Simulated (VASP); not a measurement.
Input of a VASP 6.6.1 run:

Contents of INCAR:

```
SYSTEM = BiF3
  PREC = Accurate
  ENCUT = 520
  EDIFF = 1E-6
  ISMEAR = -1
  SIGMA = 0.03
  LREAL = .FALSE.
  LASPH = .TRUE.
  NELM = 80
  ALGO = Normal
  ISIF = 2
  LWAVE = .FALSE.
  LCHARG = .FALSE.
  GGA = PE
  NBANDS = 26
```

The input KPOINTS:

```
regular mesh
0
G
  8 8 8
  0 0 0
```

File POSCAR:

```
BiF3
1.0
    0.0000000000      2.8926500000      2.8926500000
    2.8926500000      0.0000000000      2.8926500000
    2.8926500000      2.8926500000      0.0000000000
Bi F
1 3
Direct
    0.0000000000      0.0000000000      0.0000000000
    0.5000000000      0.5000000000      0.5000000000
    0.2500000000      0.2500000000      0.2500000000
    0.7500000000      0.7500000000      0.7500000000
```

Potentials or basis: VASP PAW PBE potentials, release 64 (Bi_d, F).

The run is started by

```sh
$ cat potpaw_PBE.64/Bi_d/POTCAR potpaw_PBE.64/F/POTCAR > POTCAR
$ mpirun -np 1 vasp_std > vasp.out
```

(1) Estimate the pressure.

(2) Estimate the band gap on the k mesh.

## Answers

(1) -0.2 GPa.

(2) 4.03 eV, indirect (least direct gap 4.19 eV).

Caveat: spin-orbit coupling is left out, which as a rule narrows the gap of such compounds by several tenths of an eV.

Run time: the PBE single point behind this (4 atoms in its input) took 16 s (wall time) on one MPI rank of Intel Xeon 6975P-C (Granite Rapids). The host was shared, so the time is rough.
